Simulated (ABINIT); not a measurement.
A run of ABINIT 10.8.3 (patched build) is set up as follows.

File run.abi:

```
# Datasets: ground state, then fixed potential
ndtset 2

# Pseudopotentials
pp_dirpath "./"
pseudos "Ta.GGA_PBE-JTH.xml, N.GGA_PBE-JTH.xml"

# Structure
acell 3*1.0 Angstrom
rprim
     0.0000000000     2.2113230000     2.2113230000
     2.2113230000     0.0000000000     2.2113230000
     2.2113230000     2.2113230000     0.0000000000
ntypat 2
znucl 73 7
natom 2
typat 1 2
xred
     0.5000000000     0.5000000000     0.5000000000
     0.0000000000     0.0000000000     0.0000000000

# Plane-wave basis
ecut 25.0
pawecutdg 47.0

# Exchange and correlation
ixc 14

# Bands and occupations
occopt 3
tsmear 0.05 eV

# SCF cycle
nstep 100

# Output
iomode 3
prtwf 0
prteig 0
prtebands 0
prtden1 1

# Dataset 1
kptopt1 1
ngkpt1 10 10 10
nshiftk1 1
shiftk1 0.0 0.0 0.0
nband1 13
tolvrs1 1.0e-9

# Dataset 2: bands along G-X-W-K-G-L-U-W-L-K
iscf2 -2
getden2 1
nband2 17
nbdbuf2 2
tolwfr2 1.0e-12
kptopt2 -9
ndivsm2 6
prteig2 1
kptbounds2
     0.0000000000     0.0000000000     0.0000000000
     0.5000000000     0.0000000000     0.5000000000
     0.5000000000     0.2500000000     0.7500000000
     0.3750000000     0.3750000000     0.7500000000
     0.0000000000     0.0000000000     0.0000000000
     0.5000000000     0.5000000000     0.5000000000
     0.6250000000     0.2500000000     0.6250000000
     0.5000000000     0.2500000000     0.7500000000
     0.5000000000     0.5000000000     0.5000000000
     0.3750000000     0.3750000000     0.7500000000
```

Potentials or basis: JTH PAW PBE v2.0.

Command:

```bash
$ abinit run.abi > log 2>&1
```

Problem. What does it give for the band gap on the k mesh?

Solution. None (metal or under the smearing width).

Levels at the corners of the path, in eV from the Fermi level:
```
point  band 7  band 8  band 9  band 10  band 11  band 12
    Γ   -3.81   -3.81   -2.08    -2.08    -2.08     0.05
    X   -5.38   -4.64   -4.64     2.05     3.43     3.43
    W   -6.76   -6.76   -0.21    -0.21     3.44     3.89
    K   -6.80   -6.13   -2.22     2.39     2.47     4.39
    Γ   -3.81   -3.81   -2.08    -2.08    -2.08     0.05
    L   -7.48   -7.48    1.83     1.83     1.92     3.69
    U   -6.80   -6.13   -2.22     2.39     2.47     4.39
    W   -6.76   -6.76   -0.21    -0.21     3.44     3.89
    L   -7.48   -7.48    1.83     1.83     1.92     3.69
    K   -6.80   -6.13   -2.22     2.39     2.47     4.39
```

Caveat: spin-orbit coupling is left out, which moves the levels of the heavy elements.

The revPBE band structure behind this (2 atoms in its input) took 61 s (wall time) on one thread of Arm Neoverse V2. The host was shared, so the time is rough.
